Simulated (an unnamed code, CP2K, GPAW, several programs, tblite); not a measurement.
## Al2Os (I4/mmm): methods side by side

Al2Os (I4/mmm) from a database of computed structures, relaxed with r2SCAN in the unnamed code, was computed with several methods. Space group I4/mmm (No. 139), tetragonal; conventional cell a = 3.157 Å, c = 8.308 Å, 13.80 Å³ an atom. Al has 5 Os at 2.60–2.81 Å and 5 Al at 2.68 Å; Os has 10 Al at 2.60–2.81 Å. (Simulation; spin polarisation is off.)

```yaml
crystal:
  lattice:
    - [-1.57853, 1.57853, 4.15403]
    - [1.57853, -1.57853, 4.15403]
    - [1.57853, 1.57853, -4.15403]
  atoms:
    - { symbol: Al, position: [0.33870, 0.33870, 0.00000] }
    - { symbol: Al, position: [0.66130, 0.66130, 0.00000] }
    - { symbol: Os, position: [0.00000, 0.00000, 0.00000] }
```

Gaps and times are for a single point on this cell; volume and bulk modulus come from each method's own relaxation or energy curve at fixed shape, which is too stiff where a cell has free coordinates or axes. Times are rough, from shared hosts (Arm Neoverse V1), and each method has its own mesh and cell size. A double dagger marks a value from a curve with shape and coordinates held. GFN1-xTB (tblite) treats a cluster of cells at its zone centre, which samples few k points: where these miss a band edge, the gap comes out too large for that reason alone. Gaps from k meshes are read at a limited set of points (mesh, symmetry points, PBE's band edges), so each method's own least gap may be somewhat smaller. xTB and the PM methods were fitted mostly to molecules, and can miss a solid's gap by electronvolts. Minimal bases can be far off for gaps. GLLB-SC's gap includes the derivative discontinuity. d marks a direct gap, i an indirect one (no mark: not told apart), a dash a value that wasn't computed or didn't pass its checks.

```csv
method,kind,gap (eV),own volume (Å³/atom),bulk modulus (GPa),atoms computed,processor time
light PBE (260 eV and a coarse mesh),light plane-wave,0.23 i,–,–,3,0.85 s
PBE,semilocal,0.30 i,14.09,193‡,3,6.4 s
GFN1-xTB (tblite),tight binding,0.60,–,–,54,
r2SCAN,semilocal,0.46 i,13.80,210‡,3,17 s
PBE/SZV (CP2K),small basis,0.28 i,14.22‡,191‡,3,
PBE/DZVP (CP2K),small basis,0.35 i,14.01‡,192‡,3,
GLLB-SC (GPAW),model potential,0.50,–,–,3,
```

Against r2SCAN (0.46 eV) and with closed or daggered gaps left aside, the nearest gap at the points sampled is that of GLLB-SC (GPAW) (+0.04 eV) and the farthest that of light PBE (260 eV and a coarse mesh) (-0.23 eV). r2SCAN is only a yardstick of convenience: semilocal gaps usually lie below measured ones, which GLLB-SC and hybrids aim to mend.

Volumes against r2SCAN's: PBE +2.1 %.

Runs without a result: GFN2-xTB (tblite) (single point), PBE/single zeta (GPAW) (single point), PM7 (MOPAC) (single point, out of time).

Spin-orbit coupling is left out, which matters wherever the heavy atoms make up the band edges.
